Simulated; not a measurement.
## Rh: strain energy, fitted

Rh, Fm-3m, a = 3.800 Å. The program: r2SCAN, PAW, 500 eV, Γ-centred 20×20×14 mesh on 2 atoms, Gaussian smearing 0.10 eV; no spin polarisation. Series: equal strain along all axes, cell held, atoms fixed by symmetry; x is the strain in per cent. y is the free energy over the unstrained cell, V0 = 13.717 Å³/atom.

| x (%) | y (meV/atom) |
| --- | --- |
| -3.0 | ? |
| -2.0 | 47.25 |
| -1.0 | 11.32 |
| 0.0 | 0.00 |
| 1.0 | 10.44 |
| 2.0 | 40.04 |
| 3.0 | 86.47 |

Q: Fit y = c2 x² + c3 x³ to the other rows, turn c2 into a modulus, and predict the missing energy.

A: Least squares on the rows shown. y = 10.923 x² − 0.44012 x³. In eV per unit strain² c2 is 109.2; the stiffness is B for this strain (E = 9/2 B V0 ε², shape held): 2 × 109.2 × 160.2 / (9 × 13.717) = 283 GPa. At x = -3.0 the fit asked for gives 110.19 meV/atom. The run gave 110.93 meV/atom, so the fit is 0.74 meV/atom too low, 0.67 % of the span of the series, against an rms of 0.07 meV/atom on the fitted rows. The row lies outside the fitted range. With a term in x⁴ added, a fit to the same known rows predicts 110.80 meV/atom, so most of the miss is curvature that the known rows already hold.

Cost: 7 runs of about 4 core-minutes in all, on Arm Neoverse V1 (shared hosts).